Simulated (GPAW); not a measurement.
AlCo3:

```
CELL_PARAMETERS angstrom
3.57495 0.00000 0.00000
0.00000 3.57495 0.00000
0.00000 0.00000 3.57495
ATOMIC_POSITIONS crystal
Co 0.00000 0.50000 0.50000
Co 0.50000 0.00000 0.50000
Co 0.50000 0.50000 0.00000
Al 0.00000 0.00000 0.00000
```

The cell comes from a database or a generator and needn't be the stable form of this composition.

```yaml
Program: GPAW 26.7.0
Task: relaxation of cell and atoms
Functional: PBEsol
Dispersion: D3(BJ)+ATM
Potentials_or_basis: PAW data sets generated in the run's folder for this functional
Cutoff: 600 eV
Basis: pw
k_mesh: 6 × 6 × 6
Occupations: fermi-dirac, width 0.05 eV
Spin: collinear spin, ferromagnetic start
Starting_moments: "[2.0, 2.0, 2.0, 0.0] μB"
```

At the start: pressure -11.5 GPa; volume 11.42 Å³/atom.

Where does the relaxation end?

Over 4 steps the energy falls by 20.0 meV/atom and the volume is 10.77 Å³/atom (-5.7 %); space group Pm-3m (No. 221, to 0.05 Å); moment 3.67 μB per cell.

Step by step:
```tsv
step	energy change (eV)	largest force (eV/Å)	pressure (GPa)	volume (Å³)
1	0.0000	0.0000	-11.46	45.69
2	-0.0235	0.0000	-9.95	45.29
3	-0.0779	0.0000	0.95	42.90
4	-0.0800	0.0000	-0.04	43.09
```

Final structure:
```
Co Al
1.0
     3.50591    0.00000    0.00000
     0.00000    3.50591    0.00000
     0.00000    0.00000    3.50591
Co Al
3 1
Direct
  0.00000 0.50000 0.50000
  0.50000 0.00000 0.50000
  0.50000 0.50000 0.00000
  0.00000 0.00000 0.00000
```

Caveat: each step starts from the last one's moments, so a moment once lost doesn't come back; the real-space grid changes only in steps as the cell moves; pairwise dispersion overbinds metals, which lowers pressure and volume.

The GPAW run behind this (4 atoms in its input) needed 3 min of wall time on one thread of Arm Neoverse V1. The host was shared with other jobs.
